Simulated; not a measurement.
Set up this calculation, as the native input.

* Task: single point
* Functional: HSE06 form with a typed share of exact exchange
* Potentials or basis: built-in PAW
* Cutoff: 420 eV (not typed: the program's choice for these potentials)
* k mesh: 4 × 4 × 4
* Occupations: fermi-dirac, width 0.05 eV
* Spin: no spin polarisation
* Screening (1/Å): 0.15
* Share of exact exchange: 0.25

Crystal: Sr2HN.

```xyz
4
Lattice="1.9067 1.1009 6.3023 -1.9067 1.1009 6.3023 0.0000 -2.2017 6.3023" Properties=species:S:1:pos:R:3 pbc="T T T"
Sr    0.0000    0.0000    4.5139
Sr    0.0000    0.0000   14.3929
N     0.0000    0.0000    9.4534
H     0.0000    0.0000    0.0000
```

The cell comes from a database or a generator and needn't be the stable form of this composition.

These files were run (other wordings do the same):

input

```
crystal:
  lattice:
    - [1.9067488437, 1.1008619582, 6.302261]
    - [-1.9067488437, 1.1008619582, 6.302261]
    - [0.0, -2.2017239164, 6.302261]
  atoms:
    - { symbol: Sr, position: [0.23874412, 0.23874412, 0.23874412] }
    - { symbol: Sr, position: [0.76125588, 0.76125588, 0.76125588] }
    - { symbol: "N", position: [0.5, 0.5, 0.5] }
    - { symbol: H, position: [0.0, 0.0, 0.0] }
hamiltonian:
  xc:
    exchange: pbe
    correlation: pbe
    exx: { coeff: 0.25, omega: 0.15 }
  pseudopotentials: { kind: paw }
kpoints:
  mp_grid: { grid: [4, 4, 4] }
scf:
  occupations: { method: fermi_dirac, width: 0.05 }
output:
  forces: true
  stress: true
  eigenvalues: true
```

It gave:

```
Pressure               : -0.6 GPa
Largest force          : 0.200 eV/Å
Band gap on the k mesh : 2.85 eV, direct
```

Caveat: the k mesh is coarse (spacing up to 0.48 Å⁻¹), so the values aren't converged, least of all with exact exchange; the PAW data sets come from PBE, with cores solved anew for the run's functional, which leaves a small shift of forces and pressure; the thresholds are loose for stress.

It took 27 s on 1 × NVIDIA H100 80GB HBM3 with 2 threads of AMD EPYC 7R13 Processor (Zen 3) (shared host), peak memory 2 GiB.
